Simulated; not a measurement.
Runs of the program on Fe3RhN. The structure is cubic, space group Pm-3m (No. 221). The conventional cell has a = 3.839 Å, b = 3.839 Å, c = 3.839 Å, α = 90.00°, β = 90.00°, γ = 90.00°. Rh (site symmetry m-3m) is surrounded by 12 Fe at 2.71 Å. Around Fe (site symmetry 4/mmm) lie 2 N at 1.92 Å. Around N (site symmetry m-3m) lie 6 Fe at 1.92 Å. The cell comes from a database or a generator and needn't be the stable form of this composition.

```csv
fixed moment (μB),pressure (GPa),moment (μB)
7.2,(a),7.20
14.4,46.5,14.40
19.2,103.5,19.20
4.8,-12.9,4.80
2.4,-17.5,2.40
```

Alike in all rows: task single point; level PBE; potentials or basis built-in PAW; spin collinear, ferromagnetic start; cell as given; k mesh 6 × 6 × 6; cutoff (eV) 420; smearing fermi-dirac 0.05 eV.

Estimate the missing entries.

(a) -5.8.

Caveats: the total moment is fixed, so each spin has its own Fermi level; only a ferromagnetic start was run, and an antiferromagnetic order may lie lower in energy; the thresholds are loose for stress; the pressure on the cell as given is tens of GPa (some runs).

Cost: 5 timed runs behind this (PBE single point; inputs of 5 atoms) took 3.7 to 5.3 s of wall time each (median 4 s), on 2 threads of Arm Neoverse V2. Launch command: `dft run input.yaml --threads 2 --pin off --max-ram 5632MiB --backend cpu --events-out ev --progress --plain --runs-dir out`. The hosts were shared, and the program was a development build.
